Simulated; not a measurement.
**TiCdO3 under changes of volume**

One of the cells (11.745 Å³/atom); the others are scaled copies at fixed shape and fractional positions:

```
Cd Ti O
1.0
     3.88698    0.00000    0.00000
     0.00000    3.88698    0.00000
     0.00000    0.00000    3.88698
Cd Ti O
1 1 3
Direct
  0.00000 0.00000 0.00000
  0.50000 0.50000 0.50000
  0.00000 0.50000 0.50000
  0.50000 0.00000 0.50000
  0.50000 0.50000 0.00000
```

The cell comes from a database or a generator and needn't be the stable form of this composition.

* Program: an electronic-structure code
* Functional: PBE
* Potentials or basis: built-in PAW
* Cutoff: 420 eV (not typed: the program's choice for these potentials)
* k mesh: 7 × 7 × 7
* Occupations: fermi-dirac, width 0.05 eV
* Spin: no spin polarisation

```tsv
volume (Å³/atom)	energy over the lowest point (meV/atom)	pressure (GPa)
11.041	22.54	11.7
11.276	8.76	7.1
11.510	?	?
11.745	0.00	-0.8
11.980	3.67	-4.2
12.215	12.07	-7.2
12.450	24.50	-9.8
```

Task: What does the run at 11.510 Å³/atom give?

Result: Energy over the lowest point 1.57 meV/atom; pressure 2.9 GPa.

Worked out: A Birch-Murnaghan fit of order 3 (a polynomial in V^(-2/3)) to the other rows has its minimum at 11.69 Å³/atom with B0 = V·E''(V) = 181 GPa and B' = 4.6. It gives 1.49 meV/atom at 11.510 Å³/atom, against the run's 1.57, and -dE/dV = 2.9 GPa, against 2.9.

Energies are extrapolated to zero smearing.

Run times: 7 timed runs behind this (PBE single point; inputs of 5 atoms) took 2.5 to 3.1 s of wall time each (median 2.9 s), on 2 threads of Intel Xeon at 2.5 GHz (Skylake/Cascade Lake). Launch command: `dft run input.yaml --threads 2 --pin off --max-ram 5120MiB --backend cpu --events-out ev --progress --plain --runs-dir out`. The hosts were shared with other jobs. The program was a development build.
